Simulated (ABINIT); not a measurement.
# ZrB (Fm-3m) in ABINIT: settings compared, part 2 of 2

ABINIT 10.8.3 (patched build). Earlier steps stand in the parts before.

## 5. Single point, PBEsol (atoms moved at random, drawn with an rms of 0.05 Å)

The input, run.abi:

```
# Pseudopotentials
pp_dirpath "./"
pseudos "Zr.upf, B.upf"

# Structure
acell 3*1.0
rprim
     0.0000000000     4.3936132398     4.3936132398
     4.3936132398     0.0000000000     4.3936132398
     4.3936132398     4.3936132398     0.0000000000
ntypat 2
znucl 40 5
natom 2
typat 1 2
xred
    -0.0015920000     0.0098860000     0.0041700000
     0.5024290000     0.4913190000     0.5152160000
chkprim 0
chksymtnons 0
tolsym 1.0e-6

# Plane-wave basis
ecut 38.0

# k points
kptopt 1
ngkpt 10 10 10
nshiftk 1
shiftk 0.0 0.0 0.0

# Exchange and correlation
ixc -116133

# Bands and occupations
nband 12
occopt 3
tsmear 0.05 eV

# SCF cycle
nstep 100
tolvrs 1.0e-10

# Output
iomode 3
prtwf 0
prtden 0
prteig 0
prtebands 0
enunit 2
```

Potentials or basis: PseudoDojo NC SR PBEsol v0.4.1 standard.

On the command line:

```console
$ abinit run.abi > log 2>&1
```

run.abo:

```text
.Version 10.8.3 of ABINIT
 Symmetries : space group P1 (#  1); Bravais aP (primitive triclinic)
================================================================================
 Values of the parameters that define the memory need of the present run
     intxc =       0    ionmov =       0      iscf =       7    lmnmax =       6
     lnmax =       6     mgfft =      36  mpssoang =       3    mqgrid =    3001
     natom =       2  nloc_mem =       1    nspden =       1   nspinor =       1
    nsppol =       1      nsym =       1    n1xccc =    2501    ntypat =       2
    occopt =       3   xclevel =       2
       mpw =        1916          nfft =       46656          nkpt =         504
================================================================================
================================================================================

--------------------------------------------------------------------------------
------------- Echo of variables that govern the present computation ------------
--------------------------------------------------------------------------------
 -outvars: echo values of preprocessed input variables --------
            acell      1.0000000000E+00  1.0000000000E+00  1.0000000000E+00 Bohr
              amu      9.12240000E+01  1.08110000E+01
          chkprim           0
      chksymtnons           0
             ecut      3.80000000E+01 Hartree
           enunit           2
                       outvar_i_n : Printing only first  50 k-points.
              ixc     -116133
                       outvar_i_n : Printing only first  50 k-points.
         kptrlatt       10    0    0      0   10    0      0    0   10
          kptrlen      6.21350743E+01
[... 175 lines left out ...]
xc                  : -1.12764129665782E+01
Ewald energy        : -4.43752107036433E+01
psp_core            :  1.95331751460379E+00
local_psp           : -2.81175993895775E+01
non_local_psp       :  5.40430440895810E+00
internal            : -5.35515549675102E+01
'-kT*entropy'       : -2.80826654965881E-04
total_energy        : -5.35518357941652E+01
total_energy_eV     : -1.45721968797638E+03
band_energy         : -3.47720059706186E+00
...

 Cartesian components of stress tensor (hartree/bohr^3)
  sigma(1 1)= -9.96889447E-04  sigma(3 2)= -4.55696541E-06
  sigma(2 2)= -1.00553958E-03  sigma(3 1)=  2.28610878E-06
  sigma(3 3)= -1.00476671E-03  sigma(2 1)= -2.36648476E-06

-Cartesian components of stress tensor (GPa)         [Pressure=  2.9492E+01 GPa]
- sigma(1 1)= -2.93295001E+01  sigma(3 2)= -1.34070551E-01
- sigma(2 2)= -2.95839959E+01  sigma(3 1)=  6.72596425E-02
- sigma(3 3)= -2.95612573E+01  sigma(2 1)= -6.96243854E-02

== END DATASET(S) ==============================================================
================================================================================

 -outvars: echo values of variables after computation  --------
            acell      1.0000000000E+00  1.0000000000E+00  1.0000000000E+00 Bohr
           etotal     -5.3551835794E+01
            fcart     -3.3212009714E-03  6.6763391711E-03 -6.4435423233E-03
                       3.3212009714E-03 -6.6763391711E-03  6.4435423233E-03
            rprim      0.0000000000E+00  4.3936132398E+00  4.3936132398E+00
                       4.3936132398E+00  0.0000000000E+00  4.3936132398E+00
                       4.3936132398E+00  4.3936132398E+00  0.0000000000E+00
           strten     -9.9688944725E-04 -1.0055395831E-03 -1.0047667146E-03
                      -4.5569654143E-06  2.2861087820E-06 -2.3664847591E-06
           xangst      3.2680199978E-02  5.9938499960E-03  1.9283549987E-02
                       2.3401938734E+00  2.3660246234E+00  2.3104640985E+00
             xred     -1.5920000000E-03  9.8860000000E-03  4.1700000000E-03
                       5.0242900000E-01  4.9131900000E-01  5.1521600000E-01
 Calculation completed.
```

What came out:

```
Free energy                                           : -1457.2197 eV
Pressure                                              : 29.5 GPa
Largest force                                         : 0.507 eV/Å
Band gap on the k mesh                                : none (metal or under the smearing width)
Valence electrons inside the program's atomic spheres : Zr 8.49; B 2.55
```

Forces in eV/Å, atoms in the order of the input:
```
Zr  -0.171  0.343 -0.331
B    0.171 -0.343  0.331
```

Levels at points of the mesh, in eV from the Fermi level:
```
           k point  band 6  band 7  band 8  band 9  band 10  band 11
(0.00, 0.00, 0.00)    1.84    1.86    1.89    3.44     3.55     3.94
(0.50, 0.00, 0.00)   -3.55   -1.41   -1.40    5.76     5.76     7.36
(0.00, 0.50, 0.00)   -3.53   -1.42   -1.42    5.76     5.77     7.37
(0.50, 0.50, 0.00)   -1.17   -0.29    2.57    2.60     5.51     6.93
(0.00, 0.00, 0.50)   -3.54   -1.41   -1.41    5.76     5.76     7.37
(0.50, 0.00, 0.50)   -1.17   -0.29    2.57    2.60     5.51     6.93
(0.00, 0.50, 0.50)   -1.18   -0.29    2.56    2.61     5.51     6.93
(0.50, 0.50, 0.50)   -3.55   -1.41   -1.40    5.76     5.76     7.36
```

## 6. Overview

```csv
task,level,potentials or basis,cell,cutoff (eV),fine-grid cutoff,gap on the mesh (eV),pressure (GPa)
equation of state,PBE,JTH PAW PBE v2.0,as given,463,925.187 eV,-,-
single point,PBEsol,PseudoDojo NC SR PBEsol v0.4.1 standard,as given,1034,-,none,29.3
equation of state,PBEsol,PseudoDojo NC SR PBEsol v0.4.1 standard,as given,1034,-,-,-
single point,PBEsol,PseudoDojo NC SR PBEsol v0.4.1 standard,"atoms moved at random, drawn with an rms of 0.05 Å",1034,-,none,29.5
```

Alike in all rows: no spin polarisation; k mesh 10 × 10 × 10; smearing fermi-dirac 0.05 eV.

Caveats: the pressure on the cell as given is tens of GPa (some runs); pressures at fixed basis lie under the slope of the energies (some runs).

Absolute energies hang on the potentials; compare differences alone.
